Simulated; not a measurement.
Runs of the program on TaTi. The structure is orthorhombic, space group Cmmm (No. 65). The conventional cell has a = 3.266 Å, b = 4.595 Å, c = 4.684 Å, α = 90.00°, β = 90.00°, γ = 90.00°. Ta (site symmetry mmm) is surrounded by 4 Ta at 2.82 Å and 4 Ti at 2.86 Å. Ti (site symmetry mmm) has 4 Ti at 2.82 Å and 4 Ta at 2.86 Å as nearest neighbours. The cell comes from a database or a generator and needn't be the stable form of this composition.

| task | level | potentials or basis | cutoff (eV) | basis error allowed | pressure (GPa) | V0 of scaled cells (Å³/atom) | B0 (GPa) |
| --- | --- | --- | --- | --- | --- | --- | --- |
| equation of state | PBEsol | all-electron LAPW, scalar-relativistic | - | 0.0005 eV/atom | - | 17.06 | 156 |
| band structure | PBEsol | all-electron LAPW, inner shells corrected to Dirac's equation | 272 | 0.001 eV/atom | -4.4 | - | - |
| band structure | PBEsol | all-electron PAW datasets made for the crystal | 240 | - | -4.4 | - | - |
| band structure | r2SCAN | all-electron LAPW, scalar-relativistic | 272 | 0.001 eV/atom | -0.1 | - | - |
| band structure | LDA | all-electron LAPW, scalar-relativistic | 272 | 0.001 eV/atom | (a) | - | - |
| band structure | PBEsol | all-electron LAPW, scalar-relativistic | 272 | 0.001 eV/atom | -4.4 | - | - |
| band structure | PBEsol | all-electron LAPW, non-relativistic | 267 | 0.001 eV/atom | -1.6 | - | - |
| equation of state | r2SCAN | all-electron LAPW, scalar-relativistic | - | 0.001 eV/atom | - | 17.56 | (b) |

Alike in all rows: no spin polarisation; cell as given; k mesh 10 × 10 × 6; smearing fermi-dirac 0.05 eV.

Task: Estimate the missing entries.

Result: (a) -9.2; (b) 155.

Caveats: the cell was scaled at fixed shape and fractional positions, which overstates the stiffness of a crystal with free parameters, most of all of layers and chains (some runs); relativity is left out, which matters for the heavier elements (some runs).

Not every run made on this cell is shown here.

Wall-clock times with 2 atoms in the input: LDA band structure, 44 s; r2SCAN band structure, 48 s; PBEsol band structure (4 runs), 44 s to 2.3 min each; r2SCAN equation of state, 5.2 min; PBEsol equation of state, 6.6 min. They ran on one thread of various Arm Neoverse and Intel Xeon processors. This isn't a like-for-like benchmark. The hosts were shared, and the program was a development build.
